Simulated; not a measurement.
# Calculated gradients around a point defect for BiF3 with Ge replacing Bi

Defect: Ge replacing Bi, cell charge +1, 32 atoms; a supercell of BiF3 (space group Fm-3m) built from an entry of the Crystallography Open Database (COD), with the ions relaxed around the defect (PBE).

Space group Fm-3m (No. 225); a = 11.5706 Å.

| site | Wyckoff | site symmetry | x | y | z |
| --- | --- | --- | --- | --- | --- |
| Ge | 4a | m-3m | 0.0000 | 0.0000 | 0.0000 |
| Bi2 | 24d | m.mm | 0.2500 | 0.2500 | 0.0000 |
| Bi8 | 4b | m-3m | 0.5000 | 0.5000 | 0.5000 |
| F9 | 8c | -43m | 0.2500 | 0.2500 | 0.2500 |
| F10 | 24e | 4m.m | 0.5000 | 0.5000 | 0.2795 |
| F17 | 32f | .3m | 0.1049 | 0.1049 | 0.1049 |
| F20 | 32f | .3m | 0.6349 | 0.3651 | 0.3651 |

One atom of each set is listed; the run and its k-mesh use a cell of 32 atoms with edges of 8.18, 8.18, 8.18 Å.

All values are calculated (DFT, PBE, plane waves and PAW, scalar-relativistic, 420 eV cutoff, Γ-centred 3×3×3 k-points, Fermi–Dirac smearing 0.01 eV, cell charge +1), not measured.

C_Q = eQV_zz/h, which is 24.18 MHz for Q = 1 b and V_zz = 10²¹ V/m²; η = (V_xx − V_yy)/V_zz.

Moments used: Q(73Ge) = -196.0 mb; Q(209Bi) = -516.0 mb. A dash for C_Q marks nuclei without such a moment.

Task: What gradients do the nuclei at and around the defect feel?

Result: The run is not spin-polarised.

```json
{"site": "Ge", "atoms alike": "1", "distance (Å)": "0.00", "V_zz (10²¹ V/m²)": "0.00", "η": "–", "C_Q (MHz)": "0"}
{"site": "F17", "atoms alike": "8", "distance (Å)": "2.10", "V_zz (10²¹ V/m²)": "12.79", "η": "0.00", "C_Q (MHz)": "–"}
{"site": "F10", "atoms alike": "6", "distance (Å)": "3.23", "V_zz (10²¹ V/m²)": "1.33", "η": "0.00", "C_Q (MHz)": "–"}
{"site": "Bi2", "atoms alike": "6", "distance (Å)": "4.09", "V_zz (10²¹ V/m²)": "22.0", "η": "0.40", "C_Q (MHz)": "-275"}
{"site": "F20", "atoms alike": "8", "distance (Å)": "4.77", "V_zz (10²¹ V/m²)": "-5.49", "η": "0.00", "C_Q (MHz)": "–"}
{"site": "F9", "atoms alike": "2", "distance (Å)": "5.01", "V_zz (10²¹ V/m²)": "0.00", "η": "–", "C_Q (MHz)": "–"}
{"site": "Bi8", "atoms alike": "1", "distance (Å)": "5.79", "V_zz (10²¹ V/m²)": "0.00", "η": "–", "C_Q (MHz)": "0"}
```

In the pure host every site is cubic and has no gradient, so all of these come from the defect and its images.

The impurity has 8 F at 2.10 Å.

The defect repeats with the cell of 32 atoms, so it feels its images. Bi2, F20, F9 and Bi8 lie about as near to a second image as to the first, so V_zz and η there (zeros too) aren't those beside a lone defect. The relaxation keeps the site symmetry m-3m of the start, so the impurity can't leave its site; a start off the site could end lower. A uniform background compensates the cell's charge. Spin–orbit coupling is left out, which by the program's warning shifts gradients at and beside heavy atoms such as Bi by some per cent, and by up to a factor of two.

The relaxation (10 steps) took 6.1 min of wall time (6.1 min of CPU time) and 0.9 GiB at its peak, on 1 thread of Arm Neoverse N1 (aarch64; 56 cores open to the job, memory cap 3.0 GiB, no GPU), a shared host with a load of 0.9 a core.
